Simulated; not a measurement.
Runs of the program on Co. It takes space group P6_3/mmc (No. 194, hexagonal). Conventional cell: a = 2.471 Å, b = 2.471 Å, c = 8.088 Å, α = 90.00°, β = 90.00°, γ = 120.00°. Around Co (site symmetry -6m2) lie 12 Co at 2.47 Å. Co (site symmetry -3m) has 12 Co at 2.47 Å as nearest neighbours.

```csv
level,pressure (GPa),moment (μB)
r2SCAN,-0.1,(b)
PBEsol,-5.8,6.59
PBE,(c),6.61
LDA,-14.7,(a)
```

Alike in all rows: task band structure; potentials or basis all-electron LAPW, scalar-relativistic; spin collinear, ferromagnetic start; cell as given; k mesh 12 × 12 × 4; cutoff (eV) 290; smearing fermi-dirac 0.05 eV; basis error allowed 0.002 eV/atom.

**Question.** Estimate the missing entries.

**Answer.** (a) 6.36; (b) 7.08; (c) 4.6.

Run times: 4 timed runs behind this (inputs of 4 atoms) needed 15 to 26 s of wall time each, on 4 threads of Intel Xeon 6975P-C (Granite Rapids). The hosts were shared, and the program was a development build.
